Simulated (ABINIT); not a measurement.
Crystal: MnAu.

```xyz
2
Lattice="3.1887 0.0000 0.0000 0.0000 3.1887 0.0000 0.0000 0.0000 3.3099" Properties=species:S:1:pos:R:3 pbc="T T T"
Au    0.0000    0.0000    0.0000
Mn    1.5944    1.5944    1.6549
```

The cell comes from a database or a generator and needn't be the stable form of this composition.

Base run:

* Program: ABINIT 10.8.3 (patched build)
* Functional: PBEsol
* Potentials or basis: PseudoDojo NC SR PBEsol v0.4.1 standard
* Cutoff: 1143 eV
* k mesh: 12 × 12 × 12, shifted
* Occupations: methfessel-paxton, width 0.1 eV
* Spin: collinear spin, ferromagnetic start
* Starting moments: [0.0, 4.0] μB

Its results: pressure -8.9 GPa; net moment 4.15 μB per cell; site moments Au +0.11; Mn +3.75 μB.

The run is repeated on the same cell with these changes: k mesh from 12 × 12 × 12, shifted to 6 × 6 × 6; occupations from methfessel-paxton, width 0.1 eV to fermi-dirac, width 0.05 eV. What comes out?

Pressure -8.4 GPa; net moment 4.18 μB per cell; site moments Au +0.12; Mn +3.75 μB.

Not every run made on this cell is shown here.

Cost: of two timed runs behind this (inputs of 2 atoms), the shorter needed 66 s of wall time and the longer 8.2 min, on 4 MPI ranks of Arm Neoverse V1. For example: PBEsol single point, 66 s. The hosts were shared with other jobs.
